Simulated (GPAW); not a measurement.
# Cu2O (Cuprite) (Pn-3m) in GPAW: convergence with empty bands an atom in the response

Aim: find how far empty bands an atom in the response must go before the results for Cu2O (Cuprite) settle, at PBE. This setting moves, with any that are tied to it; all else stays.

All numbers are computed with GPAW 26.7.0; they aren't measurements. Logs are shortened: lines on timing, memory, paths and dates and some standing lists are left out, and cuts for length are marked. The log counts tension as positive stress, the text compression.

### 1 The structure

Symmetry: Pn-3m, No. 224, cubic system. Conventional cell: a = 4.260 Å, b = 4.260 Å, c = 4.260 Å, α = 90.00°, β = 90.00°, γ = 90.00°. Cu (site symmetry -3m) has 2 O at 1.84 Å as nearest neighbours. O (site symmetry -43m) is surrounded by 4 Cu at 1.84 Å.

### 2 With empty bands an atom in the response 2

Input file run.py:

```python
import numpy as np
from ase.dft.bandgap import bandgap
from ase.io import read, write
from gpaw import GPAW, PW
from gpaw.response.df import DielectricFunction

atoms = read('POSCAR')

calc = GPAW(mode=PW(600),
            xc='PBE',
            kpts={'size': (5, 5, 5), 'gamma': True},
            occupations={'name': 'fermi-dirac', 'width': 0.001},
            nbands=51,
            convergence={'density': 1e-06},
            maxiter=150,
            txt='gpaw.txt')
atoms.calc = calc
energy = atoms.get_potential_energy()
calc.write('gs.gpw')
write('result.traj', atoms)
print(f'Energy: {energy:.6f} eV')
print('Fermi level:', round(calc.get_fermi_level(), 4), 'eV')
print(f'Gap: {bandgap(calc)[0]:.4f} eV, direct: {bandgap(calc, direct=True)[0]:.4f} eV')

for size in [(7, 7, 7)]:
    name = 'x'.join(str(n) for n in size)
    dense = calc.fixed_density(kpts={'size': size, 'gamma': True},
                               nbands=46, convergence={'bands': 40},
                               update_fermi_level=True, txt=f'dense-{name}.txt')
    dense.write(f'{name}.gpw', mode='all')
    df = DielectricFunction(f'{name}.gpw', frequencies=np.array([0.0]), hilbert=False, eta=0.001,
                            ecut=80, nbands=40, intraband=False, txt=f'df-{name}.txt')
    for xc in ['RPA']:
        for direction in ['x', 'y', 'z', [0, 1, 1], [1, 0, 1], [1, 1, 0]]:
            e0, e = df.get_macroscopic_dielectric_constant(xc=xc, direction=direction)
            print(f'{name} {xc} {direction}: {e0:.4f} without, {e:.4f} with local fields')
```

Input file POSCAR:

```
Cu2O
1.0
    4.2600000000      0.0000000000      0.0000000000
    0.0000000000      4.2600000000      0.0000000000
    0.0000000000      0.0000000000      4.2600000000
Cu O
4 2
Direct
    0.7500000000      0.2500000000      0.7500000000
    0.7500000000      0.7500000000      0.2500000000
    0.2500000000      0.7500000000      0.7500000000
    0.2500000000      0.2500000000      0.2500000000
    0.5000000000      0.5000000000      0.5000000000
    0.0000000000      0.0000000000      0.0000000000
```

Potentials or basis: GPAW PAW data sets (gpaw-data 1.2.1), pw.

Run with:

```
$ OMP_NUM_THREADS=1 python run.py
```

It took 2.1 min on 1 thread of Arm Neoverse N1, shared host; peak memory 0.39 GiB.

What came out:

```yaml
Free_energy: -27.1128 eV
Band_gap_on_the_k_mesh: 0.54 eV, direct
Electronic_dielectric_tensor_diagonal: 8.86
```

### 3 With empty bands an atom in the response 3

run.py, as its differences from that of step 2:

```diff
@@ -27,3 +27,3 @@
     dense = calc.fixed_density(kpts={'size': size, 'gamma': True},
-                               nbands=46, convergence={'bands': 40},
+                               nbands=52, convergence={'bands': 46},
                                update_fermi_level=True, txt=f'dense-{name}.txt')
@@ -31,3 +31,3 @@
     df = DielectricFunction(f'{name}.gpw', frequencies=np.array([0.0]), hilbert=False, eta=0.001,
-                            ecut=80, nbands=40, intraband=False, txt=f'df-{name}.txt')
+                            ecut=80, nbands=46, intraband=False, txt=f'df-{name}.txt')
     for xc in ['RPA']:
```

POSCAR is that of step 2.

Potentials or basis: GPAW PAW data sets (gpaw-data 1.2.1), pw.

Run with:

```
$ OMP_NUM_THREADS=1 python run.py
```

Run time: 2.2 min. Hardware: 1 thread of Arm Neoverse N1, shared host; peak memory 0.4 GiB.

What came out:

* Free energy: -27.1128 eV
* Band gap on the k mesh: 0.54 eV, direct
* Electronic dielectric tensor (diagonal): 8.96

### 4 With empty bands an atom in the response 5

run.py, as its differences from that of step 3:

```diff
@@ -27,3 +27,3 @@
     dense = calc.fixed_density(kpts={'size': size, 'gamma': True},
-                               nbands=52, convergence={'bands': 46},
+                               nbands=64, convergence={'bands': 58},
                                update_fermi_level=True, txt=f'dense-{name}.txt')
@@ -31,3 +31,3 @@
     df = DielectricFunction(f'{name}.gpw', frequencies=np.array([0.0]), hilbert=False, eta=0.001,
-                            ecut=80, nbands=46, intraband=False, txt=f'df-{name}.txt')
+                            ecut=80, nbands=58, intraband=False, txt=f'df-{name}.txt')
     for xc in ['RPA']:
```

POSCAR is that of step 3.

Run with:

```
$ OMP_NUM_THREADS=1 python run.py
```

It took 3 min on 1 thread of Arm Neoverse N1, shared host; peak memory 0.42 GiB.

What came out:

```
Free energy                             : -27.1128 eV
Band gap on the k mesh                  : 0.54 eV, direct
Electronic dielectric tensor (diagonal) : 9.03
```

### 5 With empty bands an atom in the response 8

run.py, as its differences from that of step 4:

```diff
@@ -27,3 +27,3 @@
     dense = calc.fixed_density(kpts={'size': size, 'gamma': True},
-                               nbands=64, convergence={'bands': 58},
+                               nbands=82, convergence={'bands': 76},
                                update_fermi_level=True, txt=f'dense-{name}.txt')
@@ -31,3 +31,3 @@
     df = DielectricFunction(f'{name}.gpw', frequencies=np.array([0.0]), hilbert=False, eta=0.001,
-                            ecut=80, nbands=58, intraband=False, txt=f'df-{name}.txt')
+                            ecut=80, nbands=76, intraband=False, txt=f'df-{name}.txt')
     for xc in ['RPA']:
```

POSCAR is that of step 4.

Run with:

```
$ OMP_NUM_THREADS=1 python run.py
```

Wall time 4.4 min (1 thread of Arm Neoverse N1, shared host); peak memory 0.44 GiB.

The run converged. Its results:

```
Free energy                             : -27.1128 eV
Band gap on the k mesh                  : 0.54 eV, direct
Electronic dielectric tensor (diagonal) : 9.06
```

### 6 With empty bands an atom in the response 12

run.py, as its differences from that of step 5:

```diff
@@ -27,3 +27,3 @@
     dense = calc.fixed_density(kpts={'size': size, 'gamma': True},
-                               nbands=82, convergence={'bands': 76},
+                               nbands=106, convergence={'bands': 100},
                                update_fermi_level=True, txt=f'dense-{name}.txt')
@@ -31,3 +31,3 @@
     df = DielectricFunction(f'{name}.gpw', frequencies=np.array([0.0]), hilbert=False, eta=0.001,
-                            ecut=80, nbands=76, intraband=False, txt=f'df-{name}.txt')
+                            ecut=80, nbands=100, intraband=False, txt=f'df-{name}.txt')
     for xc in ['RPA']:
```

POSCAR is that of step 5.

Potentials or basis: GPAW PAW data sets (gpaw-data 1.2.1), pw.

Run with:

```
$ OMP_NUM_THREADS=1 python run.py
```

It took 7.8 min on 1 thread of Arm Neoverse N1, shared host; peak memory 0.47 GiB.

The run converged. Its results:

```yaml
Free_energy: -27.1128 eV
Band_gap_on_the_k_mesh: 0.54 eV, direct
Electronic_dielectric_tensor_diagonal: 9.08
```

### 7 With empty bands an atom in the response 18

run.py, as its differences from that of step 6:

```diff
@@ -27,3 +27,3 @@
     dense = calc.fixed_density(kpts={'size': size, 'gamma': True},
-                               nbands=106, convergence={'bands': 100},
+                               nbands=142, convergence={'bands': 136},
                                update_fermi_level=True, txt=f'dense-{name}.txt')
@@ -31,3 +31,3 @@
     df = DielectricFunction(f'{name}.gpw', frequencies=np.array([0.0]), hilbert=False, eta=0.001,
-                            ecut=80, nbands=100, intraband=False, txt=f'df-{name}.txt')
+                            ecut=80, nbands=136, intraband=False, txt=f'df-{name}.txt')
     for xc in ['RPA']:
```

POSCAR is that of step 6.

Run with:

```
$ OMP_NUM_THREADS=1 python run.py
```

It took 13 min on 1 thread of Arm Neoverse N1, shared host; peak memory 0.52 GiB.

Results (log left out):

- Free energy: -27.1128 eV
- Band gap on the k mesh: 0.54 eV, direct
- Electronic dielectric tensor (diagonal): 9.09

### 8 With empty bands an atom in the response 26

run.py, as its differences from that of step 7:

```diff
@@ -27,3 +27,3 @@
     dense = calc.fixed_density(kpts={'size': size, 'gamma': True},
-                               nbands=142, convergence={'bands': 136},
+                               nbands=190, convergence={'bands': 184},
                                update_fermi_level=True, txt=f'dense-{name}.txt')
@@ -31,3 +31,3 @@
     df = DielectricFunction(f'{name}.gpw', frequencies=np.array([0.0]), hilbert=False, eta=0.001,
-                            ecut=80, nbands=136, intraband=False, txt=f'df-{name}.txt')
+                            ecut=80, nbands=184, intraband=False, txt=f'df-{name}.txt')
     for xc in ['RPA']:
```

POSCAR is that of step 7.

Potentials or basis: GPAW PAW data sets (gpaw-data 1.2.1), pw.

Run with:

```
$ OMP_NUM_THREADS=1 python run.py
```

gpaw.txt:

```text
__  _  _
 | _ |_)|_||  |
 |__||  | ||/\| - 26.7.0

Input parameters:
  mode=PW(ecut=600.0),
  convergence={'density': 1e-06},
  kpts=MonkhorstPack(size=(5, 5, 5), gamma=True),
  maxiter=150,
  nbands=51,
  occupations=Occupations(name='fermi-dirac', width=0.001),
  xc=XC(name='PBE')

Diagonalizing LCAO Hamiltonian
Converting LCAO to pw mode
    .---------.
   /|         |
  / | Cu      |
 *  |         |
 |  |  O CuCu |
 |  .---------.
 | /Cu       /
 |/         /
 O---------*

Atoms  # Å, Bohr magnetons
|   | symbol |        x |        y |        z |    initial magnetic moments |
|---|--------|----------|----------|----------|-----------------------------|
| 0 |     Cu | 3.195000 | 1.065000 | 3.195000 | ( 0.0000,  0.0000,  0.0000) |
| 1 |     Cu | 3.195000 | 3.195000 | 1.065000 | ( 0.0000,  0.0000,  0.0000) |
| 2 |     Cu | 1.065000 | 3.195000 | 3.195000 | ( 0.0000,  0.0000,  0.0000) |
| 3 |     Cu | 1.065000 | 1.065000 | 1.065000 | ( 0.0000,  0.0000,  0.0000) |
| 4 |      O | 2.130000 | 2.130000 | 2.130000 | ( 0.0000,  0.0000,  0.0000) |
| 5 |      O | 0.000000 | 0.000000 | 0.000000 | ( 0.0000,  0.0000,  0.0000) |

Unit cell  # Å
| periodic |        x |        y |        z |  lengths |    angles |
|----------|----------|----------|----------|----------|-----------|
|      yes | 4.260000 | 0.000000 | 0.000000 | 4.260000 | 90.000000 |
|      yes | 0.000000 | 4.260000 | 0.000000 | 4.260000 | 90.000000 |
|      yes | 0.000000 | 0.000000 | 4.260000 | 4.260000 | 90.000000 |

Number of symmetries: 24
Symmetry operations  # r_c * U_cc + t_c -> r_c
|    | kind |            matrix            |
|----|------|------------------------------|
|  0 |  E   |  1, 0, 0,  0, 1, 0,  0, 0, 1 |
|  1 |  σ   |  1, 0, 0,  0, 0, 1,  0, 1, 0 |
|  2 |  σ   |  1, 0, 0,  0, 0,-1,  0,-1, 0 |
|  3 |  C2  |  1, 0, 0,  0,-1, 0,  0, 0,-1 |
|  4 |  σ   |  0, 1, 0,  1, 0, 0,  0, 0, 1 |
|  5 |  C3  |  0, 1, 0,  0, 0, 1,  1, 0, 0 |
|  6 |  C3  |  0, 1, 0,  0, 0,-1, -1, 0, 0 |
|  7 |  S4  |  0, 1, 0, -1, 0, 0,  0, 0,-1 |
|  8 |  C3  |  0, 0, 1,  1, 0, 0,  0, 1, 0 |
|  9 |  σ   |  0, 0, 1,  0, 1, 0,  1, 0, 0 |
| 10 |  S4  |  0, 0, 1,  0,-1, 0, -1, 0, 0 |
| 11 |  C3  |  0, 0, 1, -1, 0, 0,  0,-1, 0 |
| 12 |  C3  |  0, 0,-1,  1, 0, 0,  0,-1, 0 |
| 13 |  σ   |  0, 0,-1,  0, 1, 0, -1, 0, 0 |
| 14 |  S4  |  0, 0,-1,  0,-1, 0,  1, 0, 0 |
| 15 |  C3  |  0, 0,-1, -1, 0, 0,  0, 1, 0 |
| 16 |  S4  |  0,-1, 0,  1, 0, 0,  0, 0,-1 |
| 17 |  C3  |  0,-1, 0,  0, 0, 1, -1, 0, 0 |
| 18 |  C3  |  0,-1, 0,  0, 0,-1,  1, 0, 0 |
| 19 |  σ   |  0,-1, 0, -1, 0, 0,  0, 0, 1 |
| 20 |  C2  | -1, 0, 0,  0, 1, 0,  0, 0,-1 |
| 21 |  S4  | -1, 0, 0,  0, 0, 1,  0,-1, 0 |
| 22 |  S4  | -1, 0, 0,  0, 0,-1,  0, 1, 0 |
| 23 |  C2  | -1, 0, 0,  0,-1, 0,  0, 0, 1 |

BZ-sampling:
  Number of BZ points: 125
  Number of IBZ points: 10

  Monkhorst-Pack size: [5, 5, 5]
  Monkhorst-Pack shift: [0, 0, 0]

K-points  # in reciprocal-cell coordinates
|   |                                coordinates |     weight |
|---|--------------------------------------------|------------|
| 0 | (  0.00000000,   0.00000000,   0.00000000) | 0.00800000 |
| 1 | (  0.20000000,   0.00000000,   0.00000000) | 0.04800000 |
| 2 | (  0.20000000,   0.20000000,   0.00000000) | 0.09600000 |
| 3 | (  0.20000000,   0.20000000,   0.20000000) | 0.06400000 |
| 4 | (  0.40000000,   0.00000000,   0.00000000) | 0.04800000 |
| 5 | (  0.40000000,   0.20000000,   0.00000000) | 0.19200000 |
| 6 | (  0.40000000,   0.20000000,   0.20000000) | 0.19200000 |
| 7 | (  0.40000000,   0.40000000,   0.00000000) | 0.09600000 |
| 8 | (  0.40000000,   0.40000000,   0.20000000) | 0.19200000 |
| 9 | (  0.40000000,   0.40000000,   0.40000000) | 0.06400000 |

Plane wave coefficients: 2596
Cutoff: 600.0 eV

Spin-components: 1 (collinear spins)
Bands:           51
Projectors:      34
Spin-degeneracy: 2
Datatype:        complex128

Density:
  Valence electrons: 56.0
  Components: 1
  Grid points: [25 25 25]
  Charge: 0.0  # |e|

Potential:
  Grid points: [25 25 25]

species:
  Cu:
    name:    Copper
    Z:       29.0
    valence: 11
    core:    18
    charge:  0.0  # [|e|]
    compensation charges:
      type: gauss
      rc: 0.33  # [Å]
      lmax: 2
    cutoffs:
      filter: 2.06  # [Å]
      core: 2.43  # [Å]
    projectors
    | kind |    occ | energy [eV] | rcut [Å] |
    |------|--------|-------------|----------|
    |   4s |  1.000 |      -4.609 |    1.164 |
    |   4p |  0.000 |      -0.698 |    1.164 |
    |   3d | 10.000 |      -5.039 |    1.058 |
    |    s |        |      22.603 |    1.164 |
    |    p |        |      26.513 |    1.164 |
    |    d |        |      22.172 |    1.058 |

    Using partial waves for Cu as LCAO basis

  O:
    name:    Oxygen
    Z:       8.0
    valence: 6
    core:    2
    charge:  0.0  # [|e|]
    compensation charges:
      type: gauss
      rc: 0.21  # [Å]
      lmax: 2
    cutoffs:
      filter: 1.17  # [Å]
      core: 0.83  # [Å]
    projectors
    | kind |    occ | energy [eV] | rcut [Å] |
    |------|--------|-------------|----------|
    |   2s |  2.000 |     -23.961 |    0.688 |
    |   2p |  4.000 |      -9.029 |    0.598 |
    |    s |        |       3.251 |    0.688 |
    |    p |        |      18.182 |    0.598 |
    |    d |        |       0.000 |    0.619 |

    Using partial waves for O as LCAO basis

Reference energy: -184167.511967  # eV

eigensolver:
  PPCG
  Converge bands: occupied
  niter=2

density mixing:
  MSR1-Mixer
  Pratt-step length: 0.05
  Maximum mixing coefficient: 0.75
  Old densities: 10
  SVD Regularization: 0.005
  Good broyden scale: 1.0
  Trust region scale: 1.0
  Backstep threshold: 4.0
  History deletion threshold: 6.0
  Fourier metric: weight=20.0, sigma=0.015

occupation numbers:
  Fermi-Dirac:
    width: 0.0010  # eV

poisson solver:
  ecut: 4800.0  # eV

xc functional:
  name: PBE with 2 nearest neighbor stencil

convergence criteria:
- Maximum integral of absolute [dens]ity change: 1e-06 electrons / valence electron
- Maximum [total energy] change in last 3 cyles: 0.0005 eV / valence electron
- Maximum integral of absolute [eigenst]ate change: 4e-08 eV^2 / valence electron
maximum number of iterations: 150

SCF iterations
|iter     | |      energy | eigst |  dens |
|---------|-|-------------|-------|-------|
|iter:   1| |  -33.023016 | +0.24 |       |
|iter:   2| |  -30.675451 | -1.58 | -0.97 |
|iter:   3| |  -27.213560 | -1.19 | -1.08 |
|iter:   4| |  -27.147165 | -2.95 | -1.71 |
|iter:   5| |  -27.115543 | -3.54 | -1.88 |
|iter:   6| |  -27.112790 | -4.26 | -2.38 |
|iter:   7| |  -27.112792c| -5.58 | -3.10 |
|iter:   8| |  -27.112796c| -5.57 | -3.58 |
|iter:   9| |  -27.112787c| -6.50 | -3.91 |
|iter:  10| |  -27.112786c| -8.46c| -4.52 |
|iter:  11| |  -27.112786c| -8.46c| -4.69 |
|iter:  12| |  -27.112786c| -9.74c| -5.80 |
|iter:  13| |  -27.112786c| -9.98c| -6.13c|

Converged in 13 steps
Energy contributions relative to reference atoms: (reference = -184167.511967)

Energy contributions:
  Kinetic:          -6.131101
  Coulomb:          -3.009266
  Zero:              0.470575
  External:          0.000000
  Xc:              -18.442995
  Entropy:          -0.000000
  Spinorbit:         0.000000
  ----------------------------
  Free energy:     -27.112786
  Extrapolated:    -27.112786

dipole moment: (-11.952787, -11.952787, -11.952787)  # |e|*Ang

Fermi level: 5.641
Eigenvalues  # (at kpt = [0.000, 0.000, 0.000])
| band index |      eig [eV] | occ [0-2] |
|------------|---------------|-----------|
|          0 |       -14.784 |     2.000 |
|        ... |               |           |
|         20 |         3.586 |     2.000 |
|         21 |         3.586 |     2.000 |
|         22 |         3.779 |     2.000 |
|         23 |         3.779 |     2.000 |
|         24 |         3.779 |     2.000 |
|         25 |         5.355 |     2.000 |
[... 8 lines left out ...]
|         34 |        14.668 |     0.000 |
|         35 |        14.668 |     0.000 |
|        ... |               |           |
|         50 |        28.660 |     0.000 |

Gap: 0.544 eV
Transition (v -> c):
  (s=0, k=0, n=27, [0.00, 0.00, 0.00]) -> (s=0, k=0, n=28, [0.00, 0.00, 0.00])
No difference between direct/indirect transitions
# Writing to gs.gpw (mode='')
```

stdout:

```text
Energy: -27.112786 eV
Fermi level: 5.6414 eV
Gap: 0.5438 eV, direct: 0.5438 eV
7x7x7 RPA x: 9.5492 without, 9.0917 with local fields
7x7x7 RPA y: 9.5492 without, 9.0917 with local fields
7x7x7 RPA z: 9.5492 without, 9.0917 with local fields
7x7x7 RPA [0, 1, 1]: 9.5492 without, 9.0917 with local fields
7x7x7 RPA [1, 0, 1]: 9.5492 without, 9.0917 with local fields
7x7x7 RPA [1, 1, 0]: 9.5492 without, 9.0917 with local fields
```

It took 20 min on 1 thread of Arm Neoverse N1, shared host; peak memory 0.58 GiB.

Results:

```
Free energy                             : -27.1128 eV
Band gap on the k mesh                  : 0.54 eV, direct
Electronic dielectric tensor (diagonal) : 9.09
```

### 9 Result

| empty bands an atom in the response | dielectric constant | SCF cycles | CPU time (s) | peak memory (GiB) |
| --- | --- | --- | --- | --- |
| 2 | 8.860 | 13 | 130 | 0.39 |
| 3 | 8.963 | 13 | 130 | 0.4 |
| 5 | 9.026 | 13 | 180 | 0.42 |
| 8 | 9.064 | 13 | 260 | 0.44 |
| 12 | 9.078 | 13 | 470 | 0.47 |
| 18 | 9.086 | 13 | 780 | 0.52 |
| 26 | 9.092 | 13 | 1200 | 0.58 |

Against the tightest run, the dielectric constant stays within 0.05 from 8 on. The tightest run that finished is the yardstick and may itself not be fully converged.

Caveats: the gap is small at this level, which inflates the dielectric constant; the long-wavelength limit can be off by several per cent where d states take part; an odd mesh through Γ misses points on the zone boundary, where band edges often lie.
